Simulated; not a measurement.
Wanted: the native input for a run.

```yaml
Task: relaxation of cell and atoms
Functional: revPBE
Potentials_or_basis: built-in PAW
Cutoff: "420 eV (not typed: the program's choice for these potentials)"
k_mesh: 9 × 9 × 9
Occupations: fermi-dirac, width 0.05 eV
Spin: no spin polarisation
```

The system is BeSe.

```
Se Be
1.0
     0.00000    2.53500    2.53500
     2.53500    0.00000    2.53500
     2.53500    2.53500    0.00000
Se Be
1 1
Direct
  0.75000 0.75000 0.75000
  0.00000 0.00000 0.00000
```

The input as run:

input.yaml

```yaml
crystal:
  lattice:
    - [0.0, 2.535, 2.535]
    - [2.535, 0.0, 2.535]
    - [2.535, 2.535, 0.0]
  atoms:
    - { symbol: Se, position: [0.75, 0.75, 0.75] }
    - { symbol: Be, position: [0.0, 0.0, 0.0] }
hamiltonian:
  xc: revpbe
  pseudopotentials: { kind: paw }
kpoints:
  mp_grid: { grid: [9, 9, 9] }
scf:
  occupations: { method: fermi_dirac, width: 0.05 }
output:
  forces: true
  stress: true
  eigenvalues: true
  write_density: true
  write_potential: true
  elf: true
  volumetric_format: npy
relax:
  f_tol: 0.01
  max_steps: 40
  cell: { stress_tol: 0.05 }
```

Potentials or basis: built-in PAW.

Launch:

```bash
$ dft run input.yaml --threads 2 --pin off --max-ram 5632MiB --backend cpu --events-out ev --progress --plain --runs-dir out
```

It gave:

- Relaxed volume: 17.71 Å³/atom
- Relaxed cell: a = 3.686 Å, b = 3.686 Å, c = 3.686 Å, α = 60.00°, β = 60.00°, γ = 60.00°
- Space group after relaxing (to 0.05 Å): F-43m (No. 216)
- Energy gained by relaxing: 29.3 meV/atom
- Ionic steps: 5
- Pressure after relaxing: 0.0 GPa
- Band gap on the k mesh: 2.87 eV, indirect (least direct gap 4.18 eV)

Caveat: odd divisions of the mesh miss points on the zone boundary, where band edges often lie, so the gap on the mesh can be too wide; the plane-wave basis is chosen anew once the cell has moved, so the energies of steps on either side of that aren't comparable; the PAW data sets come from PBE, with cores solved anew for the run's functional, which leaves a small shift of forces and pressure.

Wall time 12 s on 2 threads of Intel(R) Xeon(R) Processor @ 2.50GHz (Skylake/Cascade Lake) (shared host), peak memory 0.35 GiB.
